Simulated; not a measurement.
LaGdCuO4: frames of a relaxation, 2 Gd, 2 La on the 4 sites of Gd, cell and atoms relaxed

Computed with a plane-wave PAW code (scalar-relativistic, PAW set soft_2): PBEsol+U (Gd 6 eV, Cu 4 eV), collinear spin, 420 eV cutoff, k-mesh 4×4×4.

Positions in Å and forces in eV/Å; free energies count from the last frame, each frame in a plane-wave basis chosen at its own cell.

```
14
Lattice="-3.922 3.922 0.000 3.922 3.922 0.000 1.961 -1.961 -6.068" Properties=species:S:1:pos:R:3:forces:R:3 pbc="T T T" step=1 dE=0.245eV
Gd    1.947    1.950   -1.839    0.053    0.236    0.092
La   -1.976    1.971   -1.823    0.363   -0.177    1.237
Gd   -0.008    3.919   -4.224    0.177   -0.040   -0.211
La    0.012   -0.010   -4.233   -0.240    0.075   -1.261
Cu    0.006    3.948   -0.025   -0.097   -0.320    0.178
Cu   -0.006   -0.010    0.007    0.075    0.211   -0.013
O     1.988   -0.004   -3.051    0.517    0.650    0.207
O     1.930    3.951   -3.053   -0.448   -0.939    0.147
O     0.012    1.927   -3.031    0.548    0.877    0.137
O     0.005    5.897   -2.995   -0.954   -0.616   -0.162
O    -0.034    1.964    0.005    0.666   -0.031   -0.057
O    -0.010    5.890    0.002   -0.457    0.038   -0.035
O    -1.975    3.923    0.045   -0.029    0.617   -0.211
O     1.980    3.924    0.014   -0.173   -0.581   -0.048
```

```
14
Lattice="-3.926 3.923 0.000 3.928 3.924 0.000 1.963 -1.961 -6.056" Properties=species:S:1:pos:R:3:forces:R:3 pbc="T T T" step=6 dE=0.000eV
Gd    1.960    1.964   -1.820    0.004   -0.007    0.001
La   -1.967    1.963   -1.784    0.005    0.001    0.008
Gd   -0.002    3.925   -4.227   -0.008   -0.002    0.009
La   -0.003    0.002   -4.263   -0.001    0.003    0.001
Cu   -0.003    3.925    0.004    0.005   -0.003    0.003
Cu   -0.004    0.001    0.005    0.009    0.000   -0.001
O     1.986    0.027   -3.023    0.001    0.001   -0.003
O     1.935    3.900   -3.024    0.001   -0.001   -0.005
O     0.023    1.988   -3.022   -0.006    0.006   -0.002
O    -0.028    5.862   -3.023    0.001   -0.001   -0.003
O     0.053    1.962    0.007    0.001   -0.001   -0.008
O    -0.060    5.888    0.003    0.001    0.004    0.005
O    -1.969    3.985    0.005   -0.002    0.000   -0.001
O     1.963    3.864    0.005   -0.011   -0.001   -0.003
```

Caveats: bands were filled unevenly over the k points at some point of the run; open f or d shells may hold a state above the lowest.

Timing: the PBEsol+U cell relaxation behind this (14 atoms in its input) needed 5.5 min of wall time on 8 threads of Arm Neoverse V1, with a peak memory of 1.9 GiB. The command was `dft run input.yaml --threads 8 --pin off --max-ram 14336MiB --backend cpu --events-out ev --progress --plain --runs-dir out`. The host was shared with other jobs. The program was a development build.
